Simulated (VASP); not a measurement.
# ZnSnO3 (R-3) in VASP: further runs

Runs on ZnSnO3. Level: PBEsol. Tasks: single point.

Program: VASP 6.6.1. These are calculated values, not measurements. Logs are shortened: lines on timing, memory, paths and dates and some standing lists are left out, and cuts for length are marked.

### Step 1. The crystal as given

The structure is trigonal, space group R-3 (No. 148). Conventional cell: a = 5.379 Å, b = 5.379 Å, c = 14.295 Å, α = 90.00°, β = 90.00°, γ = 120.00°. Sn (site symmetry 3) has 6 O at 2.07 to 2.15 Å as nearest neighbours. Zn (site symmetry 3) has 6 O at 2.06 to 2.34 Å as nearest neighbours. O (site symmetry 1) has 2 Zn at 2.06 to 2.34 Å and 2 Sn at 2.07 to 2.15 Å as nearest neighbours.

The cell comes from a database or a generator and needn't be the stable form of this composition.

### Step 2. Single point, PBEsol

Input file INCAR:

```
PREC = Accurate
ENCUT = 700
EDIFF = 1E-7
ISMEAR = 0
SIGMA = 0.05
LREAL = F
LASPH = T
NELM = 100
ALGO = Normal
ISIF = 2
LWAVE = F
LCHARG = F
GGA = PS
NBANDS = 55
ADDGRID = F
```

Input file KPOINTS:

```
Automatic mesh
0
Gamma
  5 5 5
```

Input file POSCAR:

```
ZnSnO3
1.0
    2.6895127875      1.5527909318      4.7649044127
   -2.6895127875      1.5527909318      4.7649044127
    0.0000000000     -3.1055818637      4.7649044127
Sn Zn O
2 2 6
Direct
    0.8500380000      0.8500380000      0.8500380000
    0.1499620000      0.1499620000      0.1499620000
    0.6345380000      0.6345380000      0.6345380000
    0.3654620000      0.3654620000      0.3654620000
    0.2401540000      0.9500130000      0.5542380000
    0.5542380000      0.2401540000      0.9500130000
    0.9500130000      0.5542380000      0.2401540000
    0.4457620000      0.7598460000      0.0499870000
    0.7598460000      0.0499870000      0.4457620000
    0.0499870000      0.4457620000      0.7598460000
```

Potentials or basis: VASP PAW PBE potentials, release 64 (Sn_d, Zn, O).

On the command line:

```
$ cat potpaw_PBE.64/Sn_d/POTCAR potpaw_PBE.64/Zn/POTCAR potpaw_PBE.64/O/POTCAR > POTCAR
$ mpirun -np 1 vasp_std > vasp.out
```

OUTCAR:

```text
PREC = Accurate
   ENCUT = 700
   EDIFF = 1E-7
   ISMEAR = 0
   LREAL = F
   LASPH = T
   NELM = 100
   ISIF = 2
   GGA = PS

 Found     23 irreducible k-points:

 Following reciprocal coordinates:
            Coordinates               Weight
  0.000000  0.000000  0.000000      1.000000
  0.200000  0.000000  0.000000      6.000000
  0.400000  0.000000  0.000000      6.000000
  0.200000  0.200000  0.000000      6.000000
  0.400000  0.200000  0.000000      6.000000
 -0.400000 -0.000000 -0.200000      6.000000
   k-points           NKPTS =     23   k-points in BZ     NKDIM =     23   number of bands    NBANDS=     55
   number of dos      NEDOS =    301   number of ions     NIONS =     10
   total plane-waves  NPLWV = 125000
   dimension x,y,z NGX =    50 NGY =   50 NGZ =   50
   dimension x,y,z NGXF=   100 NGYF=  100 NGZF=  100
   ions per type =               2   2   6
   NGX,Y,Z   is equivalent  to a cutoff of  14.61, 14.61, 14.61 a.u.
   NGXF,Y,Z  is equivalent  to a cutoff of  29.23, 29.23, 29.23 a.u.
 SYSTEM =  unknown system
   PREC   = accura    normal or accurate (medium, high low for compatibility)
   ISTART =      0    job   : 0-new  1-cont  2-samecut
   ICHARG =      2    charge: 1-file 2-atom 10-const
   ISPIN  =      1    spin polarized calculation?
   LNONCOLLINEAR =      F non collinear calculations
   LSORBIT =      F    spin-orbit coupling
   LASPH  =      T    aspherical Exc in radial PAW
   ENCUT  =  700.0 eV  51.45 Ry    7.17 a.u.  12.27 12.27 12.27*2*pi/ulx,y,z
   NELM   =    100;   NELMIN=  2; NELMDL= -5     # of ELM steps
   EDIFF  = 0.1E-06   stopping-criterion for ELM
   LREAL  =      F    real-space projection
   EDIFFG = 0.1E-05   stopping-criterion for IOM
   NSW    =      0    number of steps for IOM
   IBRION =     -1    ionic relax: 0-MD 1-quasi-New 2-CG
   NFREE  =      0    steps in history (QN), initial steepest desc. (CG)
   ISIF   =      2    stress and relaxation
   ISYM   =      2    0-nonsym 1-usesym 2-fastsym
   POTIM  = 0.5000    time-step for ionic-motion
   TEBEG  =    0.0;   TEEND  =   0.0 temperature during run
   PSTRESS=    0.0 pullay stress
   NELECT =      88.0000    total number of electrons
   NUPDOWN=      -1.0000    fix difference up-down
   EMIN   =  10.00;   EMAX   =-10.00  energy-range for DOS
   EFERMI =   0.00;   METHOD = LEGACY
   ISMEAR =     0;   SIGMA  =   0.05  broadening in eV -4-tet -1-fermi 0-gaus
   EFERMI_NEDOS =   21; number of points for ismear=-14 and -15
   IALGO  =     38    algorithm
   IMIX   =      4    mixing-type and parameters
     AMIX     =   0.40;   BMIX     =  1.00
     AMIX_MAG =   1.60;   BMIX_MAG =  1.00
  volume/ion in A,a.u.               =      11.94        80.57
  Fermi-wavevector in a.u.,A,eV,Ry     =   1.478785  2.794498 29.753290  2.186805
  Thomas-Fermi vector in A             =   2.593023
   LORBIT       =      0    0 simple, 1 ext, 2 COOP (PROOUT), +10 PAW based schemes
   GGA     = PS    functional components
   LHFCALC =     F    Hartree Fock is set to
   AEXX    =    0.0000 exact exchange contribution
   IVDW    =     0    specifies the selected vdW correction
   LEPSILON=     F    determine dielectric tensor
   LRPA    =     F    only Hartree local field effects (RPA)
 non-spin polarized calculation
 Gauss-broadening in eV      SIGMA  =   0.05
  energy-cutoff  :      700.00
  volume of cell :      119.40
 maximum number of plane-waves:      5040
 NGX is ok and might be reduce to    50
   NGX = 25   NGY = 25   NGZ = 25

 number of electron      87.9999999 magnetization

 Free energy of the ion-electron system (eV)
  ---------------------------------------------------
  ext. energy  EPLUGINS =         0.00000000
  ---------------------------------------------------
  free energy    TOTEN  =       -58.54609047 eV

  energy without entropy =      -58.54609047  energy(sigma->0) =      -58.54609047

 E-fermi :   3.9230     XC(G=0): -11.4723

 val. band max:        3.6084966412   @ k =  -0.2000   0.2000   0.0000
 cond. band min:       4.8263302418   @ k =   0.0000   0.0000   0.0000
 fundamental gap:      1.2178336006
 Fermi energy:         3.9229616930

 k-point     1 :       0.0000    0.0000    0.0000
  band No.  band energies     occupation
      1     -16.6017      2.00000
      2     -16.6017      2.00000
      3     -16.3611      2.00000
      4     -16.3611      2.00000
      5     -16.0864      2.00000
      6     -16.0115      2.00000
[... 47 lines left out ...]
     54      13.2458      0.00000
     55      14.1125      0.00000

 k-point     2 :       0.2000    0.0000    0.0000
  band No.  band energies     occupation
      1     -16.6598      2.00000
      2     -16.6222      2.00000
      3     -16.3369      2.00000
      4     -16.2948      2.00000
      5     -16.0853      2.00000
      6     -16.0336      2.00000
[... 47 lines left out ...]
     54      13.9242      0.00000
     55      14.0000      0.00000

 k-point     3 :       0.4000    0.0000    0.0000
  band No.  band energies     occupation
      1     -16.7234      2.00000
      2     -16.6478      2.00000
      3     -16.3068      2.00000
      4     -16.2185      2.00000
      5     -16.0853      2.00000
      6     -16.0629      2.00000
[... 47 lines left out ...]
     54      13.7560      0.00000
     55      14.3589      0.00000

 k-point     4 :       0.2000    0.2000    0.0000
  band No.  band energies     occupation
      1     -16.6551      2.00000
      2     -16.6276      2.00000
      3     -16.3355      2.00000
      4     -16.2951      2.00000
      5     -16.0848      2.00000
      6     -16.0349      2.00000
[... 47 lines left out ...]
     54      13.9695      0.00000
     55      14.0056      0.00000

 k-point     5 :       0.4000    0.2000    0.0000
  band No.  band energies     occupation
      1     -16.7317      2.00000
      2     -16.6033      2.00000
      3     -16.3772      2.00000
      4     -16.1851      2.00000
      5     -16.0844      2.00000
      6     -16.0572      2.00000
[... 47 lines left out ...]
     54      13.9615      0.00000
     55      14.3055      0.00000

 k-point     6 :      -0.4000   -0.0000   -0.2000
  band No.  band energies     occupation
      1     -16.7341      2.00000
      2     -16.6025      2.00000
      3     -16.3746      2.00000
      4     -16.1840      2.00000
      5     -16.0845      2.00000
      6     -16.0588      2.00000
[... 47 lines left out ...]
     54      13.7972      0.00000
     55      14.2578      0.00000

 [... further k-points ...]
[... 5 lines left out ...]
  --------------------------------------------------------------------------------------
  -------------------------------------------------------------------------------------
  Total       -4.9879272     -4.9879272     -4.4706938      0.0000001      0.0000000      0.0000000
  in kB      -66.9327465    -66.9327465    -59.9920172      0.0000008      0.0000000      0.0000000
  external PRESSURE =     -64.6191701 kB  Pullay stress =       0.0000000 kB

 VOLUME and BASIS-vectors are now :
 -----------------------------------------------------------------------------
  energy-cutoff  :      700.00
  volume of cell :      119.40
      direct lattice vectors                 reciprocal lattice vectors
     2.689512788  1.552790932  4.764904413     0.185907277  0.107333617  0.069955933
    -2.689512788  1.552790932  4.764904413    -0.185907277  0.107333617  0.069955933
     0.000000000 -3.105581864  4.764904413     0.000000000 -0.214667233  0.069955933

 POSITION                                       TOTAL-FORCE (eV/Angst)
 -----------------------------------------------------------------------------------
      0.00000     -0.00000     12.15105         0.000000      0.000000     -0.070559
      0.00000     -0.00000      2.14366         0.000000     -0.000000      0.070559
      0.00000     -0.00000      9.07054         0.000000      0.000000     -0.018010
      0.00000     -0.00000      5.22417         0.000000     -0.000000      0.018010
     -1.90917      0.12685      8.31192         0.001519      0.019500     -0.043750
      0.84473     -1.71682      8.31192        -0.017647     -0.008435     -0.043750
      1.06444      1.58997      8.31192         0.016128     -0.011065     -0.043750
     -0.84473      1.71682      5.98279         0.017647      0.008435      0.043750
      1.90917     -0.12685      5.98279        -0.001519     -0.019500      0.043750
     -1.06444     -1.58997      5.98279        -0.016128      0.011065      0.043750
 -----------------------------------------------------------------------------------
    total drift:                               -0.000000      0.000000      0.000000

  FREE ENERGIE OF THE ION-ELECTRON SYSTEM (eV)
  ---------------------------------------------------
  free  energy   TOTEN  =       -58.5460904685 eV

  energy  without entropy=      -58.5460904685  energy(sigma->0) =      -58.54609047
```

Run time: 4 min. Hardware: 1 thread of Intel Xeon Platinum 8488C (Sapphire Rapids), shared host; peak memory 0.46 GiB.

The run converged, but some of its settings lie outside the range that counts as converged, so its numbers aren't taken as properties of the crystal.

Results:

- Free energy: -58.5461 eV
- Pressure: -6.5 GPa
- Largest force: 0.071 eV/Å
- Band gap on the k mesh: 1.22 eV, indirect (least direct gap 1.27 eV)

Caveat: the PAW data sets were made with another functional, which shifts forces and pressure a little; spin-orbit coupling is left out, which moves the levels of the heavy elements; an odd mesh through Γ misses points on the zone boundary, where band edges often lie.

### Step 3. Single point, PBEsol

Changes to INCAR since step 2:

```diff
@@ -1,3 +1,3 @@
 PREC = Accurate
-ENCUT = 700
+ENCUT = 900
 EDIFF = 1E-7
```

KPOINTS is that of step 2.

POSCAR is that of step 2.

Potentials or basis: VASP PAW PBE potentials, release 64 (Sn_d, Zn, O).

On the command line:

```
$ cat potpaw_PBE.64/Sn_d/POTCAR potpaw_PBE.64/Zn/POTCAR potpaw_PBE.64/O/POTCAR > POTCAR
$ mpirun -np 1 vasp_std > vasp.out
```

OUTCAR:

```text
PREC = Accurate
   ENCUT = 900
   EDIFF = 1E-7
   ISMEAR = 0
   LREAL = F
   LASPH = T
   NELM = 100
   ISIF = 2
   GGA = PS

 Found     23 irreducible k-points:

 Following reciprocal coordinates:
            Coordinates               Weight
  0.000000  0.000000  0.000000      1.000000
  0.200000  0.000000  0.000000      6.000000
  0.400000  0.000000  0.000000      6.000000
  0.200000  0.200000  0.000000      6.000000
  0.400000  0.200000  0.000000      6.000000
 -0.400000 -0.000000 -0.200000      6.000000
   k-points           NKPTS =     23   k-points in BZ     NKDIM =     23   number of bands    NBANDS=     55
   number of dos      NEDOS =    301   number of ions     NIONS =     10
   total plane-waves  NPLWV = 175616
   dimension x,y,z NGX =    56 NGY =   56 NGZ =   56
   dimension x,y,z NGXF=   112 NGYF=  112 NGZF=  112
   ions per type =               2   2   6
   NGX,Y,Z   is equivalent  to a cutoff of  16.37, 16.37, 16.37 a.u.
   NGXF,Y,Z  is equivalent  to a cutoff of  32.74, 32.74, 32.74 a.u.
 SYSTEM =  unknown system
   PREC   = accura    normal or accurate (medium, high low for compatibility)
   ISTART =      0    job   : 0-new  1-cont  2-samecut
[... 68 lines left out ...]
      4     -16.3615      2.00000
      5     -16.0868      2.00000
      6     -16.0119      2.00000
[... 337 lines left out ...]
     54      13.7968      0.00000
     55      14.2574      0.00000

 [... further k-points ...]

------------------------ aborting loop because EDIFF is reached ----------------------------------------

  FORCE on cell =-STRESS in cart. coord.  units (eV):
  Direction    XX          YY          ZZ          XY          YZ          ZX
  --------------------------------------------------------------------------------------
  -------------------------------------------------------------------------------------
  Total       -4.7753409     -4.7753409     -4.2567862      0.0000001      0.0000000     -0.0000000
  in kB      -64.0800609    -64.0800609    -57.1216016      0.0000016      0.0000000     -0.0000000
  external PRESSURE =     -61.7605745 kB  Pullay stress =       0.0000000 kB

 VOLUME and BASIS-vectors are now :
 -----------------------------------------------------------------------------
  energy-cutoff  :      900.00
  volume of cell :      119.40
      direct lattice vectors                 reciprocal lattice vectors
     2.689512788  1.552790932  4.764904413     0.185907277  0.107333617  0.069955933
    -2.689512788  1.552790932  4.764904413    -0.185907277  0.107333617  0.069955933
     0.000000000 -3.105581864  4.764904413     0.000000000 -0.214667233  0.069955933

 POSITION                                       TOTAL-FORCE (eV/Angst)
 -----------------------------------------------------------------------------------
      0.00000     -0.00000     12.15105         0.000000      0.000000     -0.071683
      0.00000     -0.00000      2.14366         0.000000     -0.000000      0.071683
      0.00000     -0.00000      9.07054         0.000000      0.000000     -0.018502
      0.00000     -0.00000      5.22417         0.000000     -0.000000      0.018502
     -1.90917      0.12685      8.31192         0.001210      0.020240     -0.044609
      0.84473     -1.71682      8.31192        -0.018133     -0.009072     -0.044609
      1.06444      1.58997      8.31192         0.016923     -0.011168     -0.044609
     -0.84473      1.71682      5.98279         0.018133      0.009072      0.044609
      1.90917     -0.12685      5.98279        -0.001210     -0.020240      0.044609
     -1.06444     -1.58997      5.98279        -0.016923      0.011168      0.044609
 -----------------------------------------------------------------------------------
    total drift:                                0.000000      0.000000      0.000000

  FREE ENERGIE OF THE ION-ELECTRON SYSTEM (eV)
  ---------------------------------------------------
  free  energy   TOTEN  =       -58.5495282664 eV

  energy  without entropy=      -58.5495282664  energy(sigma->0) =      -58.54952827
```

OSZICAR:

```text
N       E                     dE             d eps       ncg     rms          rms(c)
DAV:   1     0.147203798970E+04    0.14720E+04   -0.57216E+04  2772   0.349E+03
DAV:   2     0.266865263943E+03   -0.12052E+04   -0.11412E+04  2530   0.943E+02
DAV:   3    -0.369969407428E+02   -0.30386E+03   -0.29432E+03  2743   0.326E+02
DAV:   4    -0.655816113217E+02   -0.28585E+02   -0.28202E+02  3093   0.102E+02
DAV:   5    -0.663690328065E+02   -0.78742E+00   -0.78422E+00  2980   0.179E+01    0.181E+01
DAV:   6    -0.580467920204E+02    0.83222E+01   -0.20787E+01  4539   0.882E+01    0.875E+00
DAV:   7    -0.587183199615E+02   -0.67153E+00   -0.89832E+00  2824   0.145E+01    0.604E+00
DAV:   8    -0.587056313145E+02    0.12689E-01   -0.19804E+00  3977   0.134E+01    0.251E+00
DAV:   9    -0.585410739503E+02    0.16456E+00   -0.57254E-01  4468   0.122E+01    0.301E-01
DAV:  10    -0.585494465502E+02   -0.83726E-02   -0.94480E-02  2810   0.179E+00    0.172E-01
DAV:  11    -0.585495186740E+02   -0.72124E-04   -0.31350E-03  3436   0.557E-01    0.111E-01
DAV:  12    -0.585495680166E+02   -0.49343E-04   -0.15374E-03  4241   0.580E-01    0.629E-02
DAV:  13    -0.585495238696E+02    0.44147E-04   -0.36860E-04  3988   0.238E-01    0.772E-03
DAV:  14    -0.585495292150E+02   -0.53454E-05   -0.46676E-05  3205   0.498E-02    0.796E-03
DAV:  15    -0.585495286178E+02    0.59719E-06   -0.50060E-06  3292   0.209E-02    0.452E-03
DAV:  16    -0.585495282998E+02    0.31797E-06   -0.15588E-06  3221   0.902E-03    0.113E-03
DAV:  17    -0.585495282664E+02    0.33424E-07   -0.10249E-07  1789   0.551E-03
   1 F= -.58549528E+02 E0= -.58549528E+02  d E =-.657569E-16
```

stdout:

```text
POSCAR found type information on POSCAR SnZnO
 POSCAR found :  3 types and      10 ions
 scaLAPACK will be used
 -----------------------------------------------------------------------------
|                                                                             |
|                                                                             |
|     You enforced a specific xc type in the INCAR file but a different       |
|     I HOPE YOU KNOW WHAT YOU ARE DOING!                                     |
|                                                                             |
 -----------------------------------------------------------------------------

 LDA part: xc-table for (Slater+PW92), standard interpolation
 POSCAR, INCAR and KPOINTS ok, starting setup
 FFT: planning ... GRIDC
 FFT: planning ... GRID_SOFT
 FFT: planning ... GRID
 WAVECAR not read
 entering main loop
```

Run time: 5.7 min. Hardware: 1 thread of Intel Xeon Platinum 8488C (Sapphire Rapids), shared host; peak memory 0.6 GiB.

The run converged, but some of its settings lie outside the range that counts as converged, so its numbers aren't taken as properties of the crystal.

Results:

| Item | Value |
| --- | --- |
| Free energy | -58.5495 eV |
| Pressure | -6.2 GPa |
| Largest force | 0.072 eV/Å |
| Band gap on the k mesh | 1.22 eV, indirect (least direct gap 1.27 eV) |

Caveat: the PAW data sets were made with another functional, which shifts forces and pressure a little; spin-orbit coupling is left out, which moves the levels of the heavy elements; an odd mesh through Γ misses points on the zone boundary, where band edges often lie.
